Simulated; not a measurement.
**ZrO2: structure and electronic properties**

The task, for ZrO2: relax cell and atoms.

Program: an electronic-structure code. Level of theory: DFT PBE, scalar-relativistic, plane waves, PAW. These are calculated values, not measurements.

### Step 1. The starting structure

Symmetry: Fm-3m, No. 225, cubic system. The conventional cell has a = 5.090 Å, b = 5.090 Å, c = 5.090 Å, α = 90.00°, β = 90.00°, γ = 90.00°. Zr (site symmetry m-3m) has 8 O at 2.20 Å as nearest neighbours. O (site symmetry -43m) has 4 Zr at 2.20 Å as nearest neighbours.

Structure file:

```
Zr O
1.0
     0.00000    2.54500    2.54500
     2.54500    0.00000    2.54500
     2.54500    2.54500    0.00000
Zr O
1 2
Direct
  0.00000 0.00000 0.00000
  0.25000 0.25000 0.25000
  0.75000 0.75000 0.75000
```

The structure comes from the Crystallography Open Database.

### Step 2. Quick check of gap, pressure and forces

Input file input.yaml:

```yaml
crystal:
  lattice:
    - [0.0, 2.545, 2.545]
    - [2.545, 0.0, 2.545]
    - [2.545, 2.545, 0.0]
  atoms:
    - { symbol: Zr, position: [0.0, 0.0, 0.0] }
    - { symbol: O, position: [0.25, 0.25, 0.25] }
    - { symbol: O, position: [0.75, 0.75, 0.75] }
basis:
  ecutwfc: 420
kpoints:
  mp_grid: { grid: [6, 6, 6] }
hamiltonian:
  xc: pbe
scf:
  occupations: { method: gaussian, width: 0.1 }
output:
  forces: true
  stress: true
  eigenvalues: true
```

Launch:

```bash
dft run input.yaml --threads 1 --pin off --max-ram 2560MiB --backend cpu --events-out ev --progress --plain --runs-dir out
```

What it wrote, shortened:

```text
Warning: RAYON_NUM_THREADS=1 ignored (pool sized by the plan → 1); use --threads N
[...]
Pseudopotentials: kind: paw
Pseudopotential: Zr, paw, valence charge 12, recommended cutoff 420 eV (normal), Zr.paw
Pseudopotential: O, paw, valence charge 6, recommended cutoff 420 eV (normal), O.paw
Functional definition: PBE
[...]
Crystal: 3 atoms, lattice volume = 32.968 Å³
Basis set: ecut = 420 eV, 645 PW (Γ), exchange–correlation on 50×50×50 points (8 copies of the dense FFT grid, shifted against one another)
Bands: 16, of which v1, the nominal top of the filled ones, is band 12 counted from 1 (11 counted from 0)
Symmetry: 48 space group operations
Space group: Fm-3m (ITA 225), of the structure as read, at distance tolerance 3.2e-5 Å
k-points: 16 of 216
[...]
SCF iter   1: F=—  HF=-5323.814849 eV  |F-HF|=—  |Δ(HF+E_count)|=         —  Δρ=2.21e-3  dr2=1.09e-3  ethr=1.77e-3  ⟨swp⟩=5.1  Hψ=1168  notcnv=0
[...]
SCF iter   6: F=-5323.814851 eV  HF=-5323.814851 eV  |F-HF|=1.06e-9  |Δ(HF+E_count)|=   5.80e-8  Δρ=2.63e-6  dr2=1.60e-9  ethr=8.98e-11  ⟨swp⟩=2.0  Hψ=908  notcnv=0
[...]
SCF converged after 6 iterations
Free energy (F): -5323.814851 eV
[...]
E sigma→0 (E₀):  -5323.814851 eV
Fermi energy:    13.832878 eV
[...]
--- Forces (eV/Å), atoms counted from 1 ---
  atom   1  Zr    -0.00000000     0.00000000     0.00000000
  atom   2  O      0.00000000     0.00000000    -0.00000000
  atom   3  O     -0.00000000    -0.00000000    -0.00000000
[...]
--- Stress (GPa, compression-positive) ---
        3.715663      -0.000000      -0.000000
       -0.000000       3.715663      -0.000000
        0.000000      -0.000000       3.715663
  P = ⅓ Tr σ = 3.7157 GPa (37.157 kbar)
--- Band table (eV; the first three rows and the last of 16) ---
  k-point 0: bands = ["-35.9286", "-13.7480", "-13.7480", "-13.7480", "-6.0454", "-3.4847", "6.9215", "6.9215", "6.9215", "11.6195", "11.6195", "11.6195", "15.5122", "15.5122", "18.7331", "21.5160"]
[...]
```

Wall time 0.47 s (1 thread of Intel Xeon 6975P-C (Granite Rapids), shared host); peak memory 0.33 GiB.

The probe gives pressure 3.7 GPa, largest force 0.00 eV/Å, gap on this mesh 3.36 eV. By this gap the next run takes a mesh of 8×8×8 and a smearing of 0.02 eV.

### Step 3. Full relaxation

input.yaml, as its differences from that of step 2:

```diff
@@ -12,3 +12,3 @@
 kpoints:
-  mp_grid: { grid: [6, 6, 6] }
+  mp_grid: { grid: [8, 8, 8] }
 hamiltonian:
@@ -16,3 +16,3 @@
 scf:
-  occupations: { method: gaussian, width: 0.1 }
+  occupations: { method: gaussian, width: 0.02 }
 output:
@@ -21 +21,10 @@
   eigenvalues: true
+  write_density: true
+  write_potential: true
+  elf: true
+  volumetric_format: npy
+relax:
+  adjacent_minimum: "off"
+  f_tol: 0.005
+  max_steps: 80
+  cell: { stress_tol: 0.05 }
```

Launch:

```bash
dft run input.yaml --threads 1 --pin off --max-ram 2560MiB --backend cpu --events-out ev --progress --plain --runs-dir out
```

What it wrote:

```text
Warning: RAYON_NUM_THREADS=1 ignored (pool sized by the plan → 1); use --threads N
Engine: dft, x86_64-unknown-linux-gnu
[... 4 set-up lines as earlier in the session ...]
  parameter kappa = 0.804
  parameter beta = 0.06672455060314922
  exchange = pbe_x(kappa = kappa, mu = beta*pi^2/3)
  correlation = pbe_c(beta = beta)
Crystal: 3 atoms, lattice volume = 32.968 Å³
Basis set: ecut = 420 eV, 645 PW (Γ), exchange–correlation on 50×50×50 points (8 copies of the dense FFT grid, shifted against one another)
Bands: 16, of which v1, the nominal top of the filled ones, is band 12 counted from 1 (11 counted from 0)
[... 2 set-up lines as earlier in the session ...]
k-points: 29 of 512
Non-local potential: Zr, projectors of the file, l = 0: 3, l = 1: 2, l = 2: 2, l = 3: 2
Non-local potential: O, projectors of the file, l = 0: 2, l = 1: 2, l = 2: 1
PAW form: soft (Blöchl's): semilocal exchange-correlation on the pseudo side does not see the compensation charge
PAW one-centre angular grid: Zr, 590 points (default); XC on 64 Gauss nodes
PAW one-centre angular grid: O, 110 points (default); XC on 64 Gauss nodes
Initial density: superposition of atomic densities (neutral atoms: chi_scale 0, normalization atom), corrected by the library's trained network
Initial wavefunctions: pseudopotential atomic-orbital guess
Functional: x = pbe(κ = 0.804, μ = 0.2195149727645171), c = pbe(β = 0.06672455060314922)
SCF iter   1: F=—  HF=-5323.814659 eV  |F-HF|=—  |Δ(HF+E_count)|=         —  Δρ=2.22e-3  dr2=1.10e-3  ethr=1.77e-3  ⟨swp⟩=6.0  Hψ=2200  notcnv=0
preconditioner: auto → none  [insulator: Δε(μ)=3.392 eV  Ē_g=17.266 eV  σ=0.020 eV  W_gap=1.00  n_scr=14 (ndim 8)  ℏωp=30.3 eV  f_vac=0.022  D(μ)=0.00/eV (n_scr^D=0)  ε∞_Penn≈4.1]
SCF iter   2: F=—  HF=-5323.814525 eV  |F-HF|=—  |Δ(HF+E_count)|=   1.35e-4  Δρ=1.54e-3  dr2=6.12e-4  ethr=4.58e-6  ⟨swp⟩=2.0  Hψ=1161  notcnv=0
SCF iter   3: F=—  HF=-5323.814405 eV  |F-HF|=—  |Δ(HF+E_count)|=   1.20e-4  Δρ=5.86e-4  dr2=1.75e-5  ethr=2.55e-6  ⟨swp⟩=2.0  Hψ=673  notcnv=0
SCF iter   4: F=—  HF=-5323.814570 eV  |F-HF|=—  |Δ(HF+E_count)|=   1.65e-4  Δρ=1.63e-4  dr2=1.49e-6  ethr=7.31e-8  ⟨swp⟩=2.0  Hψ=759  notcnv=0
iter 5 did not close the SCF: its close was put off for the readings that it lacked (scf_convergence_deferred on its scf_iter line)
SCF iter   5: F=-5323.814577 eV  HF=-5323.814577 eV  |F-HF|=4.28e-8  |Δ(HF+E_count)|=   7.14e-6  Δρ=1.35e-5  dr2=1.86e-8  ethr=6.21e-9  ⟨swp⟩=2.0  Hψ=812  notcnv=0
SCF iter   6: F=-5323.814577 eV  HF=-5323.814577 eV  |F-HF|=7.75e-10  |Δ(HF+E_count)|=   5.13e-8  Δρ=2.44e-6  dr2=1.30e-9  ethr=7.75e-11  ⟨swp⟩=5.6  Hψ=2747  notcnv=0
SCF 1 converged in 6 iterations: F = -5323.814577 eV  dr2 = 1.30e-9
relax step   1: F+E_penalty+E_count = -5323.81457680 eV  Δ(F+E_penalty+E_count) = +0.000e0 eV  max|allowed force component| = 4.240e-18 eV/Å  Δτ_max = 0.0000 Å  P = +3.713 GPa  Ω = 32.968 Å³  (6 SCF iters, dr2 threshold 1.00e-7 eV, accepted)
Crystal: 3 atoms, lattice volume = 33.549 Å³
Initial density: handed on by an earlier stage of this run
Initial wavefunctions: those handed on with the density
iter 1 solved again at ethr=9.81e-6 eV; its pass at ethr=3.10e-3 eV (dr2=2.36e-3 eV) is discarded
SCF iter   1: F=—  HF=-5323.817901 eV  |F-HF|=—  |Δ(HF+E_count)|=         —  Δρ=2.84e-3  dr2=2.25e-3  ethr=9.81e-6  ⟨swp⟩=1.2  Hψ=2918  notcnv=0
preconditioner: auto → none  [insulator: Δε(μ)=3.286 eV  Ē_g=17.117 eV  σ=0.020 eV  W_gap=1.00  n_scr=14 (ndim 8)  ℏωp=30.1 eV  f_vac=0.028  D(μ)=0.00/eV (n_scr^D=0)  ε∞_Penn≈4.1]
SCF iter   2: F=—  HF=-5323.817585 eV  |F-HF|=—  |Δ(HF+E_count)|=   3.16e-4  Δρ=1.76e-3  dr2=9.28e-4  ethr=9.39e-6  ⟨swp⟩=2.0  Hψ=812  notcnv=0
SCF iter   3: F=—  HF=-5323.817371 eV  |F-HF|=—  |Δ(HF+E_count)|=   2.14e-4  Δρ=4.32e-4  dr2=6.40e-5  ethr=3.87e-6  ⟨swp⟩=2.0  Hψ=750  notcnv=0
SCF iter   4: F=—  HF=-5323.817487 eV  |F-HF|=—  |Δ(HF+E_count)|=   1.16e-4  Δρ=1.22e-4  dr2=4.11e-6  ethr=2.67e-7  ⟨swp⟩=2.1  Hψ=642  notcnv=0
SCF iter   5: F=-5323.817490 eV  HF=-5323.817490 eV  |F-HF|=5.69e-8  |Δ(HF+E_count)|=   2.95e-6  Δρ=1.32e-5  dr2=3.82e-8  ethr=1.25e-9  ⟨swp⟩=6.4  Hψ=2988  notcnv=0
SCF 2 converged in 5 iterations: F = -5323.817490 eV  dr2 = 3.82e-8
relax step   2: F+E_penalty+E_count = -5323.81748984 eV  Δ(F+E_penalty+E_count) = -2.913e-3 eV  max|allowed force component| = 1.156e-17 eV/Å  Δτ_max = 0.0000 Å  P = -0.672 GPa  Ω = 33.549 Å³  energy of the carried Pulay correction = -2.487e-3 eV  (5 SCF iters, dr2 threshold 3.00e-7 eV, accepted)
Crystal: 3 atoms, lattice volume = 33.458 Å³
iter 1 solved again at ethr=2.58e-7 eV; its pass at ethr=3.10e-3 eV (dr2=6.19e-5 eV) is discarded
SCF iter   1: F=—  HF=-5323.817971 eV  |F-HF|=—  |Δ(HF+E_count)|=         —  Δρ=4.29e-4  dr2=5.00e-5  ethr=2.58e-7  ⟨swp⟩=2.5  Hψ=2825  notcnv=0
preconditioner: auto → none  [insulator: Δε(μ)=3.322 eV  Ē_g=17.147 eV  σ=0.020 eV  W_gap=1.00  n_scr=14 (ndim 8)  ℏωp=30.1 eV  f_vac=0.025  D(μ)=0.00/eV (n_scr^D=0)  ε∞_Penn≈4.1]
SCF iter   2: F=—  HF=-5323.818072 eV  |F-HF|=—  |Δ(HF+E_count)|=   1.01e-4  Δρ=2.55e-4  dr2=1.96e-5  ethr=2.08e-7  ⟨swp⟩=2.0  Hψ=696  notcnv=0
SCF iter   3: F=—  HF=-5323.818067 eV  |F-HF|=—  |Δ(HF+E_count)|=   4.59e-6  Δρ=6.44e-5  dr2=1.37e-6  ethr=8.19e-8  ⟨swp⟩=2.0  Hψ=645  notcnv=0
SCF iter   4: F=-5323.818067 eV  HF=-5323.818067 eV  |F-HF|=3.65e-8  |Δ(HF+E_count)|=   7.57e-9  Δρ=1.80e-5  dr2=8.58e-8  ethr=1.25e-9  ⟨swp⟩=9.0  Hψ=3218  notcnv=0
SCF 3 converged in 4 iterations: F = -5323.818067 eV  dr2 = 8.58e-8
relax step   3: F+E_penalty+E_count = -5323.81806748 eV  Δ(F+E_penalty+E_count) = -5.776e-4 eV  max|allowed force component| = 1.002e-17 eV/Å  Δτ_max = 0.0000 Å  P = -0.014 GPa  Ω = 33.458 Å³  energy of the carried Pulay correction = -2.103e-3 eV  (4 SCF iters, dr2 threshold 3.00e-7 eV, accepted)
Initial wavefunctions: pseudopotential atomic-orbital guess (no wavefunctions were taken with the density)
iter 1 solved again at ethr=4.15e-8 eV; its pass at ethr=3.10e-3 eV (dr2=9.97e-6 eV) is discarded
SCF iter   1: F=—  HF=-5323.820011 eV  |F-HF|=—  |Δ(HF+E_count)|=         —  Δρ=1.87e-4  dr2=1.09e-6  ethr=4.15e-8  ⟨swp⟩=3.4  Hψ=3593  notcnv=0
preconditioner: auto → none  [insulator: Δε(μ)=3.319 eV  Ē_g=17.145 eV  σ=0.020 eV  W_gap=1.00  n_scr=14 (ndim 8)  ℏωp=30.1 eV  f_vac=0.025  D(μ)=0.00/eV (n_scr^D=0)  ε∞_Penn≈4.1]
SCF iter   2: F=—  HF=-5323.820176 eV  |F-HF|=—  |Δ(HF+E_count)|=   1.65e-4  Δρ=9.22e-5  dr2=4.23e-7  ethr=4.55e-9  ⟨swp⟩=2.2  Hψ=729  notcnv=0
SCF iter   3: F=—  HF=-5323.820190 eV  |F-HF|=—  |Δ(HF+E_count)|=   1.45e-5  Δρ=4.71e-5  dr2=1.79e-7  ethr=1.76e-9  ⟨swp⟩=2.0  Hψ=653  notcnv=0
SCF iter   4: F=—  HF=-5323.820194 eV  |F-HF|=—  |Δ(HF+E_count)|=   3.83e-6  Δρ=6.32e-6  dr2=3.43e-9  ethr=7.47e-10  ⟨swp⟩=2.0  Hψ=689  notcnv=0
SCF iter   5: F=—  HF=-5323.820194 eV  |F-HF|=—  |Δ(HF+E_count)|=   4.60e-8  Δρ=8.85e-7  dr2=1.21e-10  ethr=1.43e-11  ⟨swp⟩=2.0  Hψ=634  notcnv=0
SCF iter   6: F=-5323.820194 eV  HF=-5323.820194 eV  |F-HF|=9.09e-13  |Δ(HF+E_count)|=  2.13e-10  Δρ=7.42e-8  dr2=8.94e-13  ethr=1.00e-12  ⟨swp⟩=5.7  Hψ=1994  notcnv=0
SCF 4 converged in 6 iterations: F = -5323.820194 eV  dr2 = 8.94e-13
relax step   4: F+E_penalty+E_count = -5323.82019395 eV  Δ(F+E_penalty+E_count) = -2.126e-3 eV  max|allowed force component| = 8.481e-18 eV/Å  Δτ_max = 0.0000 Å  P = +0.102 GPa  Ω = 33.458 Å³  stress off target by 1.02e-1 GPa  SCF on the basis re-selected at this cell (its energy is not comparable with the rows above)  (6 SCF iters)
basis re-selected at this cell: Δ(F+E_penalty+E_count) = -2.126e-3 eV, ΔP = +0.116 GPa vs the last step (what re-selecting the basis moved, of the pressure what is left beyond the Pulay correction that the steps carried, after the strain that the cell walked since its last selection, with what the two solves' SCF thresholds leave and, on support functions, any second-order correction that the steps lacked; it is no measure of the basis error at this ecutwfc). This SCF's stress stands 1.02e-1 GPa from its target on what of the cell is left free (relax.cell.stress_tol is 5.00e-2 GPa) and its largest allowed force component is 8.48e-18 eV/Å (relax.f_tol is 5.00e-3 eV/Å): not within both, so this SCF does not close the relaxation
Crystal: 3 atoms, lattice volume = 33.472 Å³
iter 1 solved again at ethr=7.11e-9 eV; its pass at ethr=3.10e-3 eV (dr2=1.71e-6 eV) is discarded
SCF iter   1: F=—  HF=-5323.820029 eV  |F-HF|=—  |Δ(HF+E_count)|=         —  Δρ=7.02e-5  dr2=1.37e-6  ethr=7.11e-9  ⟨swp⟩=2.1  Hψ=2698  notcnv=0
preconditioner: auto → none  [insulator: Δε(μ)=3.317 eV  Ē_g=17.142 eV  σ=0.020 eV  W_gap=1.00  n_scr=14 (ndim 8)  ℏωp=30.1 eV  f_vac=0.025  D(μ)=0.00/eV (n_scr^D=0)  ε∞_Penn≈4.1]
SCF iter   2: F=—  HF=-5323.820139 eV  |F-HF|=—  |Δ(HF+E_count)|=   1.10e-4  Δρ=4.83e-5  dr2=7.12e-7  ethr=5.72e-9  ⟨swp⟩=2.0  Hψ=696  notcnv=0
SCF iter   3: F=—  HF=-5323.820139 eV  |F-HF|=—  |Δ(HF+E_count)|=   1.68e-7  Δρ=9.79e-6  dr2=3.39e-8  ethr=2.97e-9  ⟨swp⟩=2.0  Hψ=638  notcnv=0
SCF iter   4: F=-5323.820139 eV  HF=-5323.820139 eV  |F-HF|=6.99e-10  |Δ(HF+E_count)|=   3.88e-9  Δρ=2.80e-6  dr2=2.33e-9  ethr=1.09e-10  ⟨swp⟩=6.9  Hψ=2414  notcnv=0
SCF 5 converged in 4 iterations: F = -5323.820139 eV  dr2 = 2.33e-9
relax step   5: F+E_penalty+E_count = -5323.82013863 eV  Δ(F+E_penalty+E_count) = +5.533e-5 eV  max|allowed force component| = 7.517e-18 eV/Å  Δτ_max = 0.0000 Å  P = +0.002 GPa  Ω = 33.472 Å³  energy of the carried Pulay correction = -5.987e-5 eV  (4 SCF iters, dr2 threshold 2.62e-8 eV, accepted)
iter 1 solved again at ethr=4.53e-8 eV; its pass at ethr=3.10e-3 eV (dr2=1.09e-5 eV) is discarded
SCF iter   1: F=—  HF=-5323.820255 eV  |F-HF|=—  |Δ(HF+E_count)|=         —  Δρ=1.47e-5  dr2=1.58e-8  ethr=4.53e-8  ⟨swp⟩=3.4  Hψ=3592  notcnv=0
SCF iter   2: F=—  HF=-5323.820365 eV  |F-HF|=—  |Δ(HF+E_count)|=   1.10e-4  Δρ=9.63e-6  dr2=1.26e-8  ethr=6.60e-11  ⟨swp⟩=3.1  Hψ=960  notcnv=0
SCF iter   3: F=—  HF=-5323.820365 eV  |F-HF|=—  |Δ(HF+E_count)|=   1.67e-9  Δρ=5.08e-6  dr2=4.92e-9  ethr=5.26e-11  ⟨swp⟩=2.0  Hψ=689  notcnv=0
SCF iter   4: F=—  HF=-5323.820365 eV  |F-HF|=—  |Δ(HF+E_count)|=  9.55e-10  Δρ=1.65e-6  dr2=5.16e-10  ethr=2.05e-11  ⟨swp⟩=2.4  Hψ=582  notcnv=0
SCF iter   5: F=-5323.820365 eV  HF=-5323.820365 eV  |F-HF|=0.00e0  |Δ(HF+E_count)|=  1.24e-10  Δρ=2.00e-7  dr2=8.22e-12  ethr=1.00e-12  ⟨swp⟩=4.2  Hψ=2256  notcnv=0
SCF 6 converged in 5 iterations: F = -5323.820365 eV  dr2 = 8.22e-12
relax step   6: F+E_penalty+E_count = -5323.82036455 eV  Δ(F+E_penalty+E_count) = -2.259e-4 eV  max|allowed force component| = 6.698e-18 eV/Å  Δτ_max = 0.0000 Å  P = +0.004 GPa  Ω = 33.472 Å³  stress off target by 3.56e-3 GPa  SCF on the basis re-selected at this cell (its energy is not comparable with the rows above)  (5 SCF iters)
basis re-selected at this cell: Δ(F+E_penalty+E_count) = -2.259e-4 eV, ΔP = +0.002 GPa vs the last step (what re-selecting the basis moved, of the pressure what is left beyond the Pulay correction that the steps carried, after the strain that the cell walked since its last selection, with what the two solves' SCF thresholds leave and, on support functions, any second-order correction that the steps lacked; it is no measure of the basis error at this ecutwfc). This SCF's stress stands 3.56e-3 GPa from its target on what of the cell is left free (relax.cell.stress_tol is 5.00e-2 GPa) and its largest allowed force component is 6.70e-18 eV/Å (relax.f_tol is 5.00e-3 eV/Å): within both
SCF converged after 5 iterations
Free energy (F): -5323.820365 eV
Harris-Foulkes:  -5323.820365 eV  (|F-HF|=0.00e0)
Internal energy: -5323.820365 eV  (E = F + TS)
E sigma→0 (E₀):  -5323.820365 eV
Fermi energy:    13.565410 eV
--- Per-component energies (eV) ---
  E_band       = -66.652301
  E_kinetic    = 686.590885
  E_local      = -1151.672760  (includes V_loc(G=0)·N_el)
  E_nonlocal   = 171.103065
  E_hartree    = 379.851692
  E_xc         = -311.769045
  E_vxc        = -382.579648  (∫ρ·V_xc dr)
  E_paw        = -3268.712382  (= ΣΔE_a)
  E_vpaw       = -149.802184  (= ΣTr[D̂ρ^β])
  E_aug_tail   = 0.004986  (compensation charges beyond the density's cutoff)
  E_ewald      = -1829.216804
  E_smearing   = -0.000000  (= −TS)
  E_closure    = 0.000000  (closes the sum)
  Σ components = -5323.820365   (vs F -5323.820365, Δ=0.00e0)
--- Forces (eV/Å), atoms counted from 1 ---
  atom   1  Zr     0.00000000    -0.00000000    -0.00000000
  atom   2  O     -0.00000000     0.00000000    -0.00000000
  atom   3  O      0.00000000     0.00000000     0.00000000
  max |Σ_I F_I| component: 5.20e-18 eV/Å
--- Stress (GPa, compression-positive) ---
        0.003563      -0.000000      -0.000000
       -0.000000       0.003563      -0.000000
       -0.000000      -0.000000       0.003563
  P = ⅓ Tr σ = 0.0036 GPa (0.036 kbar)
--- Band table (eV; the first three rows and the last of 29) ---
  k-point 0: bands = ["-36.2470", "-14.0640", "-14.0640", "-14.0640", "-6.2184", "-3.7137", "6.7631", "6.7631", "6.7631", "11.3792", "11.3792", "11.3792", "15.2240", "15.2240", "18.3740", "21.0878"]
  k-point 1: bands = ["-36.2407", "-14.1674", "-14.0737", "-14.0737", "-6.0106", "-3.8641", "6.9105", "6.9105", "7.1696", "11.0130", "11.1067", "11.1067", "15.4995", "15.4995", "18.8435", "20.5885"]
  k-point 2: bands = ["-36.2255", "-14.4016", "-14.0970", "-14.0970", "-5.5587", "-4.1391", "7.2734", "7.2734", "8.1325", "10.2835", "10.6251", "10.6251", "15.8959", "15.8959", "18.6217", "20.4555"]
  k-point 28: bands = ["-36.1894", "-14.5007", "-14.5007", "-14.2309", "-4.5213", "-4.5213", "7.2302", "7.3096", "9.5558", "9.5558", "10.5482", "11.7096", "16.2832", "16.4115", "18.0637", "18.0637"]
--- Relaxed structure (4 steps of the walk, 4 accepted, 2 SCFs on fresh bases) ---
  F+E_penalty+E_count = -5323.82036455 eV   max|allowed force component| = 6.698e-18 eV/Å   (the final SCF, on the basis selected at the relaxed cell)
  cell:  # Å, volume = 33.4725 Å³
    - [-2.1336870387750286e-34, 2.5579141405057553, 2.5579141405057553]
    - [2.5579141405057553, -2.99353106932616e-34, 2.5579141405057553]
    - [2.5579141405057553, 2.5579141405057553, -1.4967655346630795e-34]
  atoms:
    - { symbol: Zr, position: [1.8064789848917046e-36, 7.59542300465831e-36, -1.074854996010565e-35] }
    - { symbol: O, position: [0.25, 0.25, 0.25] }
    - { symbol: O, position: [0.7500000000000001, 0.7500000000000001, 0.7500000000000001] }
```

Run time: 3.7 s. Hardware: 1 thread of Intel Xeon 6975P-C (Granite Rapids), shared host; peak memory 0.38 GiB.

Relaxation path:

| step | E - E(step 1) (eV/cell) | largest force component (eV/Å) | pressure (GPa) | volume (Å³) |
| --- | --- | --- | --- | --- |
| 1 | 0.0000 | 0.0000 | 3.71 | 32.97 |
| 2 | -0.0029 | 0.0000 | -0.67 | 33.55 |
| 3 | -0.0035 | 0.0000 | -0.01 | 33.46 |
| 4 | -0.0056 | 0.0000 | 0.10 | 33.46 |
| 5 | -0.0056 | 0.0000 | 0.00 | 33.47 |
| 6 | -0.0058 | 0.0000 | 0.00 | 33.47 |

Step 1 is the start. Steps 4, 6 each repeat the geometry before them on a plane-wave basis chosen anew, so the energy can jump there without any move.

Lengths and angles in the start's conventional setting:

|  | before | after | change |
| --- | --- | --- | --- |
| a (Å) | 5.090 | 5.116 | +0.5 % |
| b (Å) | 5.090 | 5.116 | +0.5 % |
| c (Å) | 5.090 | 5.116 | +0.5 % |
| volume (Å³/atom) | 10.99 | 11.16 | +1.5 % |
| shortest distance (Å) | 2.204 | 2.215 | +0.5 % |
| space group (0.01 Å) | Fm-3m | Fm-3m | same |

The run keeps the 48 symmetry operations of the start, so it could not have lowered the symmetry.

Axes a, b and c in the maps are those of this run's conventional cell (a, b, c = 5.116, 5.116, 5.116 Å).

Density in a lattice plane of the grid's cell (edges 5.12 and 5.12 Å, at 0.250 of the third edge), which holds O.

Ten even steps from ' ' (0.13 e/Å³) to '@' (7.12 e/Å³):
```
                                                
          ......                  ......        
        ..------..              ..------..      
      ..==**%%**==..          ..==**%%**==..    
      ::++%%@@%%++::          ::++%%@@%%++::    
      ..==**%%**==..          ..==**%%**==..    
        ..------..              ..------..      
          ......                  ......        
                                                
                                                
                                                
          ......                  ......        
        ..------..              ..------..      
      ..==**%%**==..          ..==**%%**==..    
      ::++%%@@%%++::          ::++%%@@%%++::    
      ..==**%%**==..          ..==**%%**==..    
        ..------..              ..------..      
          ......                  ......        
                                                
                                                
```
Columns run along the first of these edges and rows up along the second, over one cell in 24 and 20 even steps from the bottom left corner. Atoms in the plane (fractional): O at (0.25, 0.25), O at (0.75, 0.75), O at (0.25, 0.75), O at (0.75, 0.25).

ELF in the same plane.

Ten even steps from '0' (0.04) to '9' (0.81):
```
000123332100000123332100
002578887520002578887520
015899999851015899999851
027998789972027998789972
027996469972027996469972
027998789972027998789972
015899999851015899999851
002578887520002578887520
000123332100000123332100
000000000000000000000000
000123332100000123332100
002578887520002578887520
015899999851015899999851
027998789972027998789972
027996469972027996469972
027998789972027998789972
015899999851015899999851
002578887520002578887520
000123332100000123332100
000000000000000000000000
```
Columns run along the first of these edges and rows up along the second, over one cell in 24 and 20 even steps from the bottom left corner. Atoms in the plane (fractional): O at (0.25, 0.25), O at (0.75, 0.75), O at (0.25, 0.75), O at (0.75, 0.25).

Both are smooth fields of the valence electrons: close to the nuclei they are not physical.

The highest ELF values outside the cores: 0.83 in the shell around O, 0.6 Å from O.

### Step 4. Results

| quantity | value |
| --- | --- |
| relaxed cell (conventional) | a = 5.116 Å, b = 5.116 Å, c = 5.116 Å, α = 90.00°, β = 90.00°, γ = 90.00° |
| space group (0.01 Å) | Fm-3m (No. 225) |
| volume | 11.16 Å³/atom |
| formation energy (elements from runs with the same settings, not shown) | -3.35 eV/atom |

The cell grew by 1.5 % in volume on relaxing. PBE usually gives cells somewhat too large.
